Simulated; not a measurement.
**Field gradients of ZrO2 from run to run**

Cell of run 1: a computed structure from the Materials Project (it need not be an observed phase).

```cif
data_ZrO2
_symmetry_space_group_name_H-M 'Pnma'
_symmetry_Int_Tables_number 62
_cell_length_a 7.6661
_cell_length_b 3.4478
_cell_length_c 5.4258
_cell_angle_alpha 90.000
_cell_angle_beta 90.000
_cell_angle_gamma 90.000
loop_
_atom_site_label
_atom_site_type_symbol
_atom_site_symmetry_multiplicity
_atom_site_Wyckoff_symbol
_atom_site_fract_x
_atom_site_fract_y
_atom_site_fract_z
Zr Zr 4 c 0.8304 0.2500 0.1440
O5 O 4 c 0.1100 0.2500 0.1084
O6 O 4 c 0.3566 0.7500 0.1309
```

One atom of each set is listed.

All runs are DFT with the program (plane waves and PAW, scalar-relativistic unless spin–orbit coupling is named, Γ-centred meshes, Fermi–Dirac smearing where given) in this cell.

Run 1: PBE, gradients read without the response of the cores, atoms as given; 420 eV, 3×6×4 k-points, smearing 0.02 eV.
Run 2: r2SCAN, gradients read without the response of the cores, atoms as given; 500 eV, 3×6×4 k-points, smearing 0.02 eV.
Run 3: PBE with spin–orbit coupling, gradients read without the response of the cores, atoms as given; 420 eV, 3×6×4 k-points, smearing 0.02 eV.

| run | Zr V_zz (η) | O5 V_zz (η) | O6 V_zz (η) |
| --- | --- | --- | --- |
| 1 | -1.34 (0.17) | 1.40 (0.65) | -1.52 (0.17) |
| 2 | -1.40 (0.14) | 1.37 (0.67) | -1.57 (0.20) |
| 3 | ? | ? | ? |

V_zz in 10²¹ V/m².

(1) Estimate the row of run 3.

Results:

(1) Zr: -1.34 (0.17); O5: 1.40 (0.65); O6: -1.52 (0.17). It lies nearest to run 1, from whose tensors on these sites it differs by 0.00 at most (largest principal value of the difference). Taken one at a time, the functional (r2SCAN with its higher cutoff) moves the tensors on these sites by up to 0.09 (largest principal value of the change, on O6), spin–orbit coupling by 0.00.

Time and hardware: 3 timed runs behind this (inputs of 12 atoms) needed 7 to 64 s of wall time each, on one thread of Intel Xeon 6975P-C (Granite Rapids). Launch command: `dft run input.yaml --threads 1 --pin off --max-ram 3072MiB --backend cpu --events-out ev --progress --plain --runs-dir out`. The hosts were shared, and the program was a development build.
